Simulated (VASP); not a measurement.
LaCuSb2:

```
CELL_PARAMETERS angstrom
4.39655 0.00000 0.00000
0.00000 4.39655 0.00000
0.00000 0.00000 10.37949
ATOMIC_POSITIONS crystal
La 0.00000 0.50000 0.75071
La 0.50000 0.00000 0.24929
Cu 0.50000 0.50000 0.50000
Cu 0.00000 0.00000 0.50000
Sb 0.50000 0.50000 0.00000
Sb 0.00000 0.00000 0.00000
Sb 0.00000 0.50000 0.35664
Sb 0.50000 0.00000 0.64336
```

The cell is a database's computed one.

```yaml
Program: VASP 6.6.1
Task: relaxation of cell and atoms
Functional: PBE
Dispersion: D3(BJ)
Potentials_or_basis: VASP PAW PBE potentials, release 64 (La, Cu, Sb)
Cutoff: 600 eV
k_mesh: 8 × 8 × 4
Occupations: methfessel-paxton, width 0.1 eV
Spin: no spin polarisation
```

At the start: pressure -2.5 GPa; volume 25.08 Å³/atom.

Where does the relaxation end?

Over 11 steps the energy falls by 12.9 meV/atom and the volume is 24.01 Å³/atom (-4.3 %); space group P4/nmm (No. 129, to 0.05 Å).

The path:
| step | energy change (eV) | largest force (eV/Å) | pressure (GPa) | volume (Å³) |
| --- | --- | --- | --- | --- |
| 1 | 0.0000 | 0.3389 | -2.52 | 200.63 |
| 2 | -0.0599 | 0.4783 | 1.71 | 189.37 |
| 3 | -0.0740 | 0.4362 | 0.30 | 192.61 |
| 4 | -0.0911 | 0.2687 | 0.20 | 192.42 |
| 5 | -0.1007 | 0.0461 | 0.11 | 192.15 |
| 6 | -0.1022 | 0.0136 | -0.20 | 192.71 |
| 7 | -0.1023 | 0.0120 | -0.22 | 192.74 |
| 8 | -0.1030 | 0.0326 | 0.06 | 191.97 |
| 9 | -0.1030 | 0.0279 | 0.01 | 192.09 |
| 10 | -0.1031 | 0.0202 | 0.00 | 192.09 |
| 11 | -0.1032 | 0.0073 | -0.04 | 192.07 |

Final structure:
```yaml
crystal:
  lattice:
    - [4.34311, 0.00000, 0.00000]
    - [0.00000, 4.34311, 0.00000]
    - [0.00000, 0.00000, 10.18277]
  atoms:
    - { symbol: La, position: [0.00000, 0.50000, 0.74787] }
    - { symbol: La, position: [0.50000, 0.00000, 0.25213] }
    - { symbol: Cu, position: [0.50000, 0.50000, 0.50000] }
    - { symbol: Cu, position: [0.00000, 0.00000, 0.50000] }
    - { symbol: Sb, position: [0.50000, 0.50000, 0.00000] }
    - { symbol: Sb, position: [0.00000, 0.00000, 0.00000] }
    - { symbol: Sb, position: [0.00000, 0.50000, 0.34945] }
    - { symbol: Sb, position: [0.50000, 0.00000, 0.65055] }
```

Caveat: pairwise dispersion overbinds metals, which lowers pressure and volume.

Run time: the PBE+D3(BJ) cell relaxation behind this (8 atoms in its input) needed 41 min on 2 MPI ranks of Intel Xeon Platinum 8259CL (Skylake/Cascade Lake). Launch command: `mpirun -np 2 vasp_std > vasp.out`. The host was shared with other jobs.
